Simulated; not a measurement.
A plane-wave DFT run (scalar-relativistic PAW potentials unless the input names others): input and command.

```yaml
crystal:
  lattice:
    - [2.9855872876, 0.0, 0.0]
    - [0.0, 2.9855872876, 0.0]
    - [0.0, 0.0, 2.9258755418]
  atoms:
    - { symbol: Ti, position: [0.0, 0.0, 0.0] }
    - { symbol: Co, position: [0.5, 0.5, 0.5], spin: 1.09 }
basis:
  ecutwfc: 420
kpoints:
  mp_grid: { grid: [18, 18, 18] }
hamiltonian:
  xc: pbe
scf:
  occupations: { method: fermi_dirac, width: 0.3 }
  n_extra_bands: 0
  max_iter: 75
output:
  forces: true
  eigenvalues: true
  stress: true
magnetization:
  spin_polarized: true
```

```bash
dft run input.yaml --threads 1 --pin off --max-ram 2560MiB --backend cpu --events-out ev --progress --plain --runs-dir out
```

Will this input run?

The program refuses it, because of too few bands (scf.n_extra_bands: not typed → 0). Also changed, but not at fault: scf.occupations: {"method": "gaussian", "width": 0.1} → {"method": "fermi_dirac", "width": 0.3}. With the sound run's settings it is accepted.

Abridged log:
```
Error: inconsistent input (scf.n_extra_bands): n_bands = 15 cannot host the net starting moment |Σ_I m_I| = 1.0900 μB: with N_el = 29 the majority spin channel must hold (N_el + |M|)/2 = 15.0450 electrons at no more than one per band — at least 16 bands (15 bands cap the reachable moment at 2·n_bands − N_el = 1.0000 μB); raise scf.n_extra_bands until at least 16 bands are solved (omitted, it auto-derives to 21)
```